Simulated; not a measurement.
## Random displacements in BeCl₂

The calculation used an electronic-structure code, DFT PBE+D3(BJ), scalar-relativistic, plane waves, PAW. The runs took a 420 eV cutoff, a Γ-centred 6×6×6 mesh and Gaussian smearing (0.05 eV). No spin polarisation. Energies are free energies at this smearing, counted from the undisturbed cell; pressure is positive in compression.

Zero of the scan (as given, not relaxed at this level, and it needn't be the usual structure):

```
CELL_PARAMETERS angstrom
-2.64250 4.90350 2.61350
2.64250 -4.90350 2.61350
2.64250 4.90350 -2.61350
ATOMIC_POSITIONS crystal
Be 0.25000 0.25000 0.00000
Be 0.75000 0.75000 0.00000
Cl 0.11171 0.20700 0.31871
Cl 0.88829 0.79300 0.68129
Cl 0.38829 0.70700 0.09529
Cl 0.61171 0.29300 0.90471
```

The atoms are displaced (Å, in the unstrained cell):

```
atom ux uy uz
 Be1  -0.077   0.309   0.046
 Be2   0.037   0.026   0.133
 Cl3  -0.105  -0.223  -0.210
 Cl4   0.130   0.178  -0.129
 Cl5  -0.019  -0.463   0.104
 Cl6   0.034   0.173   0.057
```

The cell is not strained.

**Question.** What are the energy change, the stress and the forces?

**Answer.** ΔE = 528.3 meV/atom; stress (xx, yy, zz, yz, xz, xy; compression positive) (10.85, 5.52, 7.97, 2.15, 2.19, 12.93) GPa; gap on the mesh 5.06 eV.
```
atom Fx (eV/Å) Fy Fz
 Be1      -0.05  -1.57  -0.23
 Be2      -2.73  -3.31  -7.42
 Cl3       7.07   6.21   5.18
 Cl4      -3.80  -2.98   2.97
 Cl5      -0.79   1.94  -0.39
 Cl6       0.31  -0.29  -0.11
```

Timing: of two timed runs behind this (PBE+D3(BJ) single point; inputs of 6 atoms), the shorter needed 6.8 s of wall time and the longer 24 s, on 2 threads (processor not recorded). Launch command: `dft run input.yaml --threads 2 --pin off --max-ram 2560MiB --backend cpu --events-out ev --progress --plain --runs-dir out`. The program was a development build.
